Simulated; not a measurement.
# B₄C (Cm) by several functionals

All numbers come from a PAW code. The values are computed, spin-unpolarised, and not measurements.

Structure: B₄C (Cm) from a database structure, at its r2SCAN minimum. It is monoclinic, Cm (No. 8); a = 8.753 Å, b = 5.594 Å, c = 5.045 Å, β = 118.8° in the conventional setting, 7.22 Å³ an atom. B is surrounded by 1 C at 1.66 Å and 5 B at 1.80–1.83 Å; B is surrounded by 5 B at 1.74–1.80 Å and 1 C at 1.76 Å; B is surrounded by 6 B at 1.74–1.83 Å; B is surrounded by 2 C at 1.58–1.73 Å and 4 B at 1.76–1.79 Å; B is surrounded by 1 C at 1.60 Å and 5 B at 1.75–1.80 Å; B is surrounded by 1 C at 1.61 Å and 5 B at 1.75–1.81 Å; B is surrounded by 2 C at 1.61–1.76 Å and 4 B at 1.75–1.80 Å; B is surrounded by 2 C at 1.43 Å (further sites aren't listed).

```cif
data_structure
_symmetry_space_group_name_H-M 'Cm'
_symmetry_Int_Tables_number 8
_cell_length_a 8.7528
_cell_length_b 5.5944
_cell_length_c 5.0450
_cell_angle_alpha 90.000
_cell_angle_beta 118.802
_cell_angle_gamma 90.000
_cell_volume 216.48
loop_
_atom_site_label
_atom_site_type_symbol
_atom_site_symmetry_multiplicity
_atom_site_Wyckoff_symbol
_atom_site_fract_x
_atom_site_fract_y
_atom_site_fract_z
_atom_site_occupancy
B1 B 2 a 0.49185 0.00000 0.83746 1
B2 B 4 b 0.66323 0.83906 0.48469 1
B3 B 4 b 0.33144 0.16244 0.50462 1
B4 B 2 a 0.30656 0.00000 0.18058 1
B5 B 2 a 0.69001 0.00000 0.81185 1
B6 B 4 b 0.55752 0.74569 0.69478 1
B7 B 4 b 0.43929 0.25675 0.29920 1
B8 B 2 a 0.00053 0.00000 0.98907 1
C1 C 2 a 0.50305 0.00000 0.17502 1
C2 C 2 a 0.12422 0.00000 0.88159 1
C3 C 2 a 0.87947 0.00000 0.10395 1
```

Band edges at fixed r2SCAN geometry:

| level | k mesh | gap (eV) | kind | edges | least direct gap (eV) |
| --- | --- | --- | --- | --- | --- |
| PBE | 6×6×6 | 2.92 | indirect | Y₂ → A | 3.12 |
| r2SCAN | 6×6×6 | 3.22 | indirect | Y₂ → A | 3.48 |
| HSE06 | 4×4×4 | 3.80 | indirect | Y₂ → A | 4.15 |
| PBE0 | 4×4×4 | 4.52 | indirect | Y₂ → A | 4.86 |

PBE: smearing of 0.02 eV; the others have fixed occupations.
Wave cutoffs: 420 eV, 500 eV (r2SCAN).

The HSE06 gap is indirect, 3.80 eV (Y₂ to A), below the direct gap of 4.15 eV at Y₂.

r2SCAN covers 34 % of the step from PBE to HSE06. All these functionals give a gap of the same kind, indirect.

r2SCAN (ground state on 6×6×6): The clamped-ion dielectric constant comes out as a tensor with principal values 6.65, 6.81, 6.86. Born charges, averaged over directions: B -0.20 to +2.39, C -1.88 to -0.71 e. The program notes that the ground state's band table doesn't vouch for all the bands that the response reads.

The meshes of the hybrids are coarse, so their gaps aren't converged to the digits shown.

Cost: 7 timed runs behind this (inputs of 15 atoms) took 14 s to 2.8 min of wall time each (median 23 s), on one NVIDIA H100 GPU, with 2 threads of AMD EPYC 7R13 (Zen 3). Of these: PBE relaxation, 14 s; PBE band structure, 15 s; r2SCAN relaxation, 16 s; r2SCAN single point, 23 s; HSE06 single point, 83 s; PBE0 single point, 2.8 min. This isn't a like-for-like benchmark. The hosts were shared, and the program was a development build.
